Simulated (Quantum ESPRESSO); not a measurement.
# BiO (R3m) in Quantum ESPRESSO: notebook

The runs below take BiO through phonons, with PBE, PBEsol, RPBE, WC.

Everything below comes from runs of Quantum ESPRESSO 7.5. Logs are shortened: lines on timing, memory, paths and dates and some standing lists are left out, and cuts for length are marked.

## 1. Starting point

It takes space group R3m (No. 160, trigonal). Conventional cell: a = 4.000 Å, b = 4.000 Å, c = 9.367 Å, α = 90.00°, β = 90.00°, γ = 120.00°. Bi (site symmetry 3m) is surrounded by 4 O at 2.41 to 2.44 Å. O (site symmetry 3m) has 4 Bi at 2.41 to 2.44 Å as nearest neighbours.

The cell comes from a database or a generator and needn't be the stable form of this composition.

## 2. Phonons, PBE

The input, pw.in:

```
&CONTROL
  calculation = 'scf'
  prefix = 'pwscf'
  outdir = './tmp'
  pseudo_dir = './pseudo'
  tprnfor = .true.
  tstress = .true.
  disk_io = 'low'
/
&SYSTEM
  ibrav = 0
  celldm(1) = 8
  nat = 2
  ntyp = 2
  ecutwfc = 84
  nbnd = 17
  occupations = 'smearing'
  smearing = 'mv'
  degauss = 0.01469973
/
&ELECTRONS
  conv_thr = 4d-10
  electron_maxstep = 120
  mixing_beta = 0.5
/
ATOMIC_SPECIES
Bi   208.9804 Bi.upf
O     15.9990 O.upf
CELL_PARAMETERS alat
  0.4724075653426   0.2727446350226   0.7375432613283
 -0.4724075653426   0.2727446350226   0.7375432613283
  0.0000000000000  -0.5454892700451   0.7375432613283
ATOMIC_POSITIONS crystal
Bi     0.0072720000    0.0072720000    0.0072720000
O      0.2677280000    0.2677280000    0.2677280000
K_POINTS automatic
7 7 7 0 0 0
```

The input, relax.in:

```
&CONTROL
  calculation = 'vc-relax'
  prefix = 'pwscf'
  outdir = './tmp'
  pseudo_dir = './pseudo'
  tprnfor = .true.
  tstress = .true.
  disk_io = 'low'
  nstep = 40
  forc_conv_thr = 0.0001
  etot_conv_thr = 1d-06
/
&SYSTEM
  ibrav = 0
  celldm(1) = 8
  nat = 2
  ntyp = 2
  ecutwfc = 84
  nbnd = 17
  occupations = 'smearing'
  smearing = 'mv'
  degauss = 0.01469973
/
&ELECTRONS
  conv_thr = 4d-10
  electron_maxstep = 120
  mixing_beta = 0.5
/
&IONS
  ion_dynamics = 'bfgs'
/
&CELL
  cell_dynamics = 'bfgs'
  press = 0
  press_conv_thr = 0.2
/
ATOMIC_SPECIES
Bi   208.9804 Bi.upf
O     15.9990 O.upf
CELL_PARAMETERS alat
  0.4724075653426   0.2727446350226   0.7375432613283
 -0.4724075653426   0.2727446350226   0.7375432613283
  0.0000000000000  -0.5454892700451   0.7375432613283
ATOMIC_POSITIONS crystal
Bi     0.0072720000    0.0072720000    0.0072720000
O      0.2677280000    0.2677280000    0.2677280000
K_POINTS automatic
7 7 7 0 0 0
```

The input, scf2.in:

```
&CONTROL
  calculation = 'scf'
  prefix = 'pwscf'
  outdir = './tmp'
  pseudo_dir = './pseudo'
  tprnfor = .true.
  tstress = .true.
  disk_io = 'low'
/
&SYSTEM
  ibrav = 0
  celldm(1) = 8
  nat = 2
  ntyp = 2
  ecutwfc = 84
  nbnd = 17
  occupations = 'smearing'
  smearing = 'mv'
  degauss = 0.01469973
/
&ELECTRONS
  conv_thr = 1d-13
  electron_maxstep = 120
  mixing_beta = 0.5
  startingpot = 'file'
  startingwfc = 'file'
/
ATOMIC_SPECIES
Bi   208.9804 Bi.upf
O     15.9990 O.upf
CELL_PARAMETERS alat
  0.4766229921548   0.2751784128225   0.7283719179673
 -0.4766229921548   0.2751784128225   0.7283719179673
 -0.0000000000000  -0.5503568256451   0.7283719179673
ATOMIC_POSITIONS crystal
Bi     0.0054351736    0.0054351736    0.0054351736
O      0.2695648264    0.2695648264    0.2695648264
K_POINTS automatic
7 7 7 0 0 0
```

The input, ph.in:

```
phonons of BiO
&INPUTPH
  prefix = 'pwscf'
  outdir = './tmp'
  tr2_ph = 1d-18
  fildyn = 'dyn'
  niter_ph = 90
  alpha_mix(1) = 0.4
/
0.0000000000 0.0000000000 0.0000000000
```

The input, dynmat.in:

```
&INPUT
  fildyn = 'dyn'
  asr = 'crystal'
  filout = 'dynmat.disp'
  fileig = 'dynmat.eig'
/
```

Potentials or basis: PseudoDojo 0.4.1 SR PBE standard.

Launch:

```bash
$ OMP_NUM_THREADS=1 mpirun -n 4 pw.x -nk 4 -in pw.in > pw.out
$ OMP_NUM_THREADS=1 mpirun -n 4 pw.x -nk 4 -in relax.in > relax.out
$ OMP_NUM_THREADS=1 mpirun -n 4 pw.x -nk 4 -in scf2.in > scf2.out
$ OMP_NUM_THREADS=1 mpirun -n 4 ph.x -nk 4 -in ph.in > ph.out
$ OMP_NUM_THREADS=1 mpirun -n 1 dynmat.x -in dynmat.in > dynmat.out
```

pw.out:

```text
This program is part of the open-source Quantum ESPRESSO suite
     for quantum simulation of materials; please cite
[... 6 lines left out ...]
     using ibrav=0 with symmetry is DISCOURAGED, use correct ibrav instead

     K-points division:     npool     =       4
     Subspace diagonalization in iterative solution of the eigenvalue problem:
     a serial algorithm will be used

     G-vector sticks info
     --------------------
     sticks:   dense  smooth     PW     G-vecs:    dense   smooth      PW
     Sum        1275    1275    377                30359    30359    4921

     Using Slab Decomposition

     bravais-lattice index     =            0
     lattice parameter (alat)  =       8.0000  a.u.
     unit-cell volume          =     291.9320 (a.u.)^3
     number of atoms/cell      =            2
     number of atomic types    =            2
     number of electrons       =        21.00
     number of Kohn-Sham states=           17
     kinetic-energy cutoff     =      84.0000  Ry
     charge density cutoff     =     336.0000  Ry
     scf convergence threshold =      4.0E-10
     mixing beta               =       0.5000
     number of iterations used =            8  plain     mixing
     Exchange-correlation= PBE
                           (   1   4   3   4   0   0   0)

     celldm(1)=   8.000000  celldm(2)=   0.000000  celldm(3)=   0.000000
     celldm(4)=   0.000000  celldm(5)=   0.000000  celldm(6)=   0.000000

     crystal axes: (cart. coord. in units of alat)
               a(1) = (   0.472408   0.272745   0.737543 )
               a(2) = (  -0.472408   0.272745   0.737543 )
               a(3) = (   0.000000  -0.545489   0.737543 )

     reciprocal axes: (cart. coord. in units 2 pi/alat)
               b(1) = (  1.058408  0.611072  0.451951 )
               b(2) = ( -1.058408  0.611072  0.451951 )
               b(3) = (  0.000000 -1.222144  0.451951 )

     PseudoPot. # 1 for Bi read from file:
     Bi.upf
     Pseudo is Norm-conserving + core correction, Zval = 15.0
     Generated using ONCVPSP code by D. R. Hamann
     Using radial grid of 1490 points,  6 beta functions with:
                l(1) =   0
                l(2) =   0
                l(3) =   1
                l(4) =   1
                l(5) =   2
                l(6) =   2

     PseudoPot. # 2 for O  read from file:
     O.upf
     Pseudo is Norm-conserving + core correction, Zval =  6.0
     Generated using ONCVPSP code by D. R. Hamann
     Using radial grid of  936 points,  5 beta functions with:
                l(1) =   0
                l(2) =   0
                l(3) =   1
                l(4) =   1
                l(5) =   2

     atomic species   valence    mass     pseudopotential
     Bi               15.00   208.98040     Bi( 1.00)
     O                 6.00    15.99900     O ( 1.00)

      6 Sym. Ops. (no inversion) found

   Cartesian axes

     site n.     atom                  positions (alat units)
         1        Bi     tau(   1) = (  -0.0000000   0.0000000   0.0160902  )
         2        O      tau(   2) = (   0.0000000   0.0000000   0.5923829  )

     number of k points=    44  Marzari-Vanderbilt smearing, width (Ry)=  0.0147
                       cart. coord. in units 2pi/alat
        k(    1) = (   0.0000000   0.0000000   0.0000000), wk =   0.0058309
        k(    2) = (   0.0000000  -0.1745921   0.0645644), wk =   0.0349854
        k(    3) = (   0.0000000  -0.3491841   0.1291288), wk =   0.0349854
        k(    4) = (   0.0000000  -0.5237762   0.1936932), wk =   0.0349854
        k(    5) = (  -0.1512012  -0.0872960   0.1291288), wk =   0.0349854
        k(    6) = (  -0.1512012  -0.2618881   0.1936932), wk =   0.0699708
[... 36 lines left out ...]
        k(   43) = (  -0.0000000  -0.0000000   0.5810797), wk =   0.0116618
        k(   44) = (  -0.0000000   1.0475524   0.1936932), wk =   0.0349854

     Dense  grid:    30359 G-vectors     FFT dimensions: (  45,  45,  45)

     Initial potential from superposition of free atoms

     starting charge      20.9991, renormalised to      21.0000
     Starting wfcs are   13 randomized atomic wfcs +    4 random wfcs

     Self-consistent Calculation

     iteration #  1     ecut=    84.00 Ry     beta= 0.50
     Davidson diagonalization with overlap
     ethr =  1.00E-02,  avg # of iterations =  5.8

     total energy              =    -196.78785400 Ry
     estimated scf accuracy    <       0.69652314 Ry

     iteration #  2     ecut=    84.00 Ry     beta= 0.50
     Davidson diagonalization with overlap
     ethr =  3.32E-03,  avg # of iterations =  2.1
[... 64 lines left out ...]
     total energy              =    -197.08897029 Ry
     estimated scf accuracy    <          1.8E-09 Ry

     iteration # 12     ecut=    84.00 Ry     beta= 0.50
     Davidson diagonalization with overlap
     ethr =  8.64E-12,  avg # of iterations =  2.1

     End of self-consistent calculation

          k = 0.0000 0.0000 0.0000 (  3761 PWs)   bands (ev):

   -13.7310 -13.7310 -13.7149 -13.6946 -13.6946  -9.5157  -0.2461   5.7446
     5.7446   6.0018  12.2040  12.2040  12.5023  15.4781  20.1586  20.1586
    20.5659

          k = 0.0000-0.1746 0.0646 (  3789 PWs)   bands (ev):

   -13.7423 -13.7266 -13.7110 -13.6940 -13.6930  -9.3990  -0.4448   5.6369
     5.7673   5.9040  11.2258  12.3777  12.5351  16.7910  19.5136  19.5490
    20.0591
[... 109 lines left out ...]
          k = 0.0000 0.5238-0.0000 (  3799 PWs)   bands (ev):

   -13.7929 -13.7111 -13.7100 -13.6788 -13.6752  -8.8649  -1.2541   4.7686
     5.0433   6.5617  10.2792  11.8636  12.9362  17.2414  19.2542  20.1596
    21.5731

          k = 0.0000 0.3492 0.0646 (  3804 PWs)   bands (ev):

   -13.7752 -13.7107 -13.7059 -13.6915 -13.6839  -9.1339  -0.8593   5.1845
     5.2952   6.4399  10.2235  12.3716  12.7112  17.1217  18.7865  20.7195
    21.6145

          k =-0.1512-0.0873 0.3228 (  3788 PWs)   bands (ev):

   -13.7744 -13.7090 -13.7088 -13.6962 -13.6807  -9.1160  -0.7022   5.1746
     5.1776   6.3139  10.0771  12.4368  12.5312  16.9318  18.5089  20.8818
    21.4276
[... 73 lines left out ...]
          k = 0.0000-0.1746 0.4520 (  3780 PWs)   bands (ev):

   -13.7843 -13.7152 -13.7122 -13.6862 -13.6730  -8.9208  -0.8845   4.5200
     5.3395   6.1854  10.3434  11.8321  12.5877  17.6301  18.9162  19.2687
    21.9569

          k = 0.0000 0.8730 0.0646 (  3782 PWs)   bands (ev):

   -13.7997 -13.7108 -13.6964 -13.6855 -13.6773  -8.7206  -1.1791   3.9597
     5.0396   6.8903  10.5092  10.9123  12.9056  17.2993  19.4910  20.0744
    22.3704

          k = 0.0000 0.6984 0.1291 (  3787 PWs)   bands (ev):

   -13.8138 -13.7080 -13.6889 -13.6814 -13.6757  -8.6484  -1.3590   4.0500
     4.7547   7.1871   9.8484  11.4576  13.1065  16.2550  20.3100  20.8434
    22.4566

          k =-0.1512-0.0873 0.5165 (  3784 PWs)   bands (ev):

   -13.7969 -13.7162 -13.7111 -13.6810 -13.6659  -8.8328  -0.9618   4.5057
     5.0321   6.2512  10.1982  11.9804  12.5774  17.0242  18.7688  20.5481
    21.7007
[... 25 lines left out ...]
          k =-0.0000 1.0476 0.1937 (  3794 PWs)   bands (ev):

   -13.8018 -13.7186 -13.7135 -13.6705 -13.6674  -8.7384  -1.0472   4.2058
     5.1026   6.1723  10.4855  11.6695  12.5744  17.3036  18.9391  19.8841
    21.9246

     the Fermi energy is    10.0933 ev

!    total energy              =    -197.08897029 Ry
     estimated scf accuracy    <          7.1E-12 Ry
     smearing contrib. (-TS)   =      -0.00070201 Ry
     internal energy E=F+TS    =    -197.08826828 Ry

     The total energy is F=E-TS. E is the sum of the following terms:
     one-electron contribution =     -62.00070896 Ry
     hartree contribution      =      43.88735099 Ry
     xc contribution           =     -51.57355540 Ry
     ewald contribution        =    -127.40135491 Ry

     convergence has been achieved in  12 iterations

     Forces acting on atoms (cartesian axes, Ry/au):

     atom    1 type  1   force =    -0.00000000   -0.00000000   -0.00011150
     atom    2 type  2   force =     0.00000000    0.00000000    0.00011150

     Total force =     0.000158     Total SCF correction =     0.000004

     Computing stress (Cartesian axis) and pressure

          total   stress  (Ry/bohr**3)                   (kbar)     P=        6.21
   0.00004733   0.00000000  -0.00000000            6.96        0.00       -0.00
  -0.00000000   0.00004733  -0.00000000           -0.00        6.96       -0.00
  -0.00000000  -0.00000000   0.00003194           -0.00       -0.00        4.70

=------------------------------------------------------------------------------=
   JOB DONE.
=------------------------------------------------------------------------------=
```

Run time: 8.1 min. Hardware: 4 MPI ranks of Arm Neoverse V1, shared host; peak memory 0.36 GiB.

What came out:

- Free energy: -2681.5330 eV
- Relaxed volume: 21.74 Å³/atom
- Relaxed cell: a = 3.865 Å, b = 3.865 Å, c = 3.865 Å, α = 62.94°, β = 62.94°, γ = 62.94°
- Space group after relaxing (to 0.05 Å): R3m (No. 160)
- Pressure after relaxing: 0.0 GPa
- Band gap on the k mesh: none (metal or under the smearing width)
- Highest phonon frequency at Γ: 157 cm⁻¹

The path:
| step | energy change (eV) | largest force (eV/Å) | pressure (GPa) | volume (Å³) |
| --- | --- | --- | --- | --- |
| 1 | 0.0000 | 0.0029 | 0.62 | 43.26 |
| 2 | -0.0004 | 0.0023 | 0.37 | 43.40 |
| 3 | -0.0007 | 0.0018 | 0.10 | 43.54 |
| 4 | -0.0007 | 0.0020 | -0.01 | 43.60 |
| 5 | -0.0007 | 0.0024 | -0.03 | 43.61 |
| 6 | -0.0007 | 0.0028 | -0.03 | 43.61 |
| 7 | -0.0007 | 0.0034 | -0.03 | 43.61 |
| 8 | -0.0007 | 0.0043 | -0.04 | 43.61 |
| 9 | -0.0007 | 0.0053 | -0.04 | 43.61 |
| 10 | -0.0008 | 0.0069 | -0.03 | 43.60 |
| 11 | -0.0008 | 0.0090 | -0.03 | 43.59 |
| 12 | -0.0008 | 0.0119 | -0.02 | 43.58 |
| 13 | -0.0008 | 0.0146 | 0.00 | 43.56 |
| 14 | -0.0008 | 0.0150 | 0.00 | 43.54 |
| 15 | -0.0009 | 0.0142 | 0.01 | 43.53 |
| 16 | -0.0009 | 0.0110 | 0.01 | 43.51 |
| 17 | -0.0009 | 0.0035 | 0.01 | 43.48 |
| 18 | -0.0009 | 0.0012 | 0.01 | 43.49 |

Final structure:
```cif
data_structure
_symmetry_space_group_name_H-M 'P 1'
_symmetry_Int_Tables_number 1
_cell_length_a 3.8648
_cell_length_b 3.8648
_cell_length_c 3.8648
_cell_angle_alpha 62.945
_cell_angle_beta 62.945
_cell_angle_gamma 62.945
_cell_volume 43.49
loop_
_atom_site_label
_atom_site_type_symbol
_atom_site_fract_x
_atom_site_fract_y
_atom_site_fract_z
_atom_site_occupancy
Bi1 Bi 0.00544 0.00544 0.00544 1
O1 O 0.26956 0.26956 0.26956 1
```

Levels at points of the mesh, in eV from the Fermi level:
| k point | band 7 | band 8 | band 9 | band 10 | band 11 | band 12 | band 13 | band 14 |
| --- | --- | --- | --- | --- | --- | --- | --- | --- |
| (0.00, 0.00, 0.00) | -10.35 | -4.31 | -4.31 | -3.99 | 2.07 | 2.07 | 2.55 | 5.41 |

Phonon frequencies in cm⁻¹ (negative: imaginary):
| q point | frequencies |
| --- | --- |
| (0.000, 0.000, 0.000) | -3 2 2 124 124 157 |

Optical modes at Γ, degenerate ones joined:
```tsv
cm⁻¹	components	symmetry	active in
123	2	E	IR and Raman
157	1	A1	IR and Raman
```

Caveat: the mesh is thin for the phonons of a metal; spin-orbit coupling is left out, which moves the levels of the heavy elements; an odd number of electrons without spin polarisation forces a metal; a magnetic or distorted state may lie lower.

[end of part 1 of 3]
